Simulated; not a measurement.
# Mn3ZnC: magnetic order and moments

The task here is to estimate one member of a computed series from the others.

Program: an electronic-structure code. Level of theory: DFT PBE, scalar-relativistic, plane waves, PAW. These are calculated values, not measurements.

1 further run of the same task is left out (it didn't finish). Runs told in other sessions of the task aren't counted.

## The structure to begin with

It takes space group Pm-3m (No. 221, cubic). Conventional cell: a = 3.876 Å, b = 3.876 Å, c = 3.876 Å, α = 90.00°, β = 90.00°, γ = 90.00°. Around Mn (site symmetry 4/mmm) lie 2 C at 1.94 Å. Zn (site symmetry m-3m) has 12 Mn at 2.74 Å in its first shell of neighbours. Around C (site symmetry m-3m) lie 6 Mn at 1.94 Å.

As a file:

```cif
data_structure
_symmetry_space_group_name_H-M 'Pm-3m'
_symmetry_Int_Tables_number 221
_cell_length_a 3.8755
_cell_length_b 3.8755
_cell_length_c 3.8755
_cell_angle_alpha 90.000
_cell_angle_beta 90.000
_cell_angle_gamma 90.000
_cell_volume 58.21
loop_
_atom_site_label
_atom_site_type_symbol
_atom_site_symmetry_multiplicity
_atom_site_Wyckoff_symbol
_atom_site_fract_x
_atom_site_fract_y
_atom_site_fract_z
_atom_site_occupancy
Mn1 Mn 3 c 0.00000 0.50000 0.50000 1
Zn1 Zn 1 a 0.00000 0.00000 0.00000 1
C1 C 1 b 0.50000 0.50000 0.50000 1
```

Source of the structure: the Materials Project (structure only). It is taken as it stands there.

The first run:

The input, input.yaml:

```yaml
crystal:
  lattice:
    - [3.875537, 0.0, 0.0]
    - [0.0, 3.875537, 0.0]
    - [0.0, 0.0, 3.875537]
  atoms:
    - { symbol: Mn, position: [0.0, 0.5, 0.5], spin: 4.0 }
    - { symbol: Mn, position: [0.5, 0.5, 0.0], spin: 4.0 }
    - { symbol: Mn, position: [0.5, 0.0, 0.5], spin: 4.0 }
    - { symbol: Zn, position: [0.0, 0.0, 0.0] }
    - { symbol: C, position: [0.5, 0.5, 0.5] }
basis:
  ecutwfc: 420
kpoints:
  mp_grid: { grid: [6, 6, 6] }
hamiltonian:
  xc: pbe
scf:
  occupations: { method: gaussian, width: 0.1 }
output:
  forces: true
  stress: true
  eigenvalues: true
  populations: true
magnetization:
  spin_polarized: true
```

Run with:

```
$ dft run input.yaml --threads 1 --pin off --max-ram 2560MiB --backend cpu --events-out ev --progress --plain --runs-dir out
```

Steps of the session up to this table: A first look at the start; The base run, for reference; Start: no spin polarisation; Magnetic start: ferromagnetic; Magnetic start: large parallel starting moments; Magnetic start: ferrimagnetic in the cell, signs ++-; Magnetic start: antiferromagnetic, doubled cell, propagation vector (0, 0, 1/2); Magnetic start: antiferromagnetic, doubled cell, propagation vector (0, 1/2, 1/2); Start: antiferromagnetic, doubled cell, propagation vector (1/2, 1/2, 1/2); Magnetic start: small parallel starting moments.

One table of the session follows, with a row left open; its other results are not shown here.

It belongs to the step «The magnetic starts in order of energy». 

```
                                                              start  energy above the lowest (meV/atom)  pressure (GPa)
                                                      ferromagnetic                                0.00            -1.4
                                    large parallel starting moments                                0.00            -1.4
                                    small parallel starting moments                                0.00            -1.4
  antiferromagnetic, doubled cell, propagation vector (0, 1/2, 1/2)                                26.6            -2.5
    antiferromagnetic, doubled cell, propagation vector (0, 0, 1/2)                                   ?               ?
antiferromagnetic, doubled cell, propagation vector (1/2, 1/2, 1/2)                                35.1            -5.6
                               ferrimagnetic in the cell, signs ++-                                42.8            -4.3
                                                            no spin                                 182           -15.5
```

**Question.** Estimate the row for antiferromagnetic, doubled cell, propagation vector (0, 0, 1/2).

**Answer.** energy above the lowest (meV/atom): 33.0; pressure (GPa): -3.9. In the column «energy above the lowest (meV/atom)» it lies between antiferromagnetic, doubled cell, propagation vector (0, 1/2, 1/2) (26.6) and antiferromagnetic, doubled cell, propagation vector (1/2, 1/2, 1/2) (35.1).

Cost: 10 of the runs behind this (PBE single point; inputs of 5 to 10 atoms) took 5 s to 4.4 min of wall time each (median 27 s), on one thread of AMD EPYC 7B13 (Zen 3). The hosts were shared with other jobs. The program was a development build.
